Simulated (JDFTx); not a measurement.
**YSb under changes of volume**

One of the cells (29.647 Å³/atom); the others are scaled copies at fixed shape and fractional positions:

```xyz
2
Lattice="0.0000 3.0950 3.0950 3.0950 0.0000 3.0950 3.0950 3.0950 0.0000" Properties=species:S:1:pos:R:3 pbc="T T T"
Sb    0.0000    0.0000    0.0000
Y     3.0950    3.0950    3.0950
```

- Program: JDFTx 1.7.0 (patched build)
- Functional: PBE
- Potentials or basis: PseudoDojo-SR-PBE-0.5-standard
- Cutoff: 1088 eV
- Density cutoff: 4354 eV
- k mesh: 8 × 8 × 8
- Occupations: fermi-dirac, width 0.05 eV
- Spin: no spin polarisation

```csv
volume (Å³/atom),energy over the lowest point (meV/atom),pressure (GPa)
27.868,28.19,4.8
28.461,13.32,3.2
29.054,4.10,1.7
29.647,0.00,0.4
30.240,?,?
30.833,5.22,-1.8
31.426,13.69,-2.8
```

Question: What does the run at 30.240 Å³/atom give?

Answer: Energy over the lowest point 0.52 meV/atom; pressure -0.8 GPa.

Worked out: A Birch-Murnaghan fit of order 3 (a polynomial in V^(-2/3)) to the other rows has its minimum at 29.87 Å³/atom with B0 = V·E''(V) = 60 GPa and B' = 4.1. It gives 0.52 meV/atom at 30.240 Å³/atom, against the run's 0.52, and -dE/dV = -0.7 GPa, against -0.8.

Energies are extrapolated to zero smearing.

Cost: 7 timed runs behind this (PBE equation of state; inputs of 2 atoms) needed 2.7 to 3.6 min of wall time each (median 2.8 min), on one thread of Arm Neoverse V1. Launch command: `jdftx -c 1 -i YSb.in -o YSb.out`. The hosts were shared with other jobs, which can slow a run.
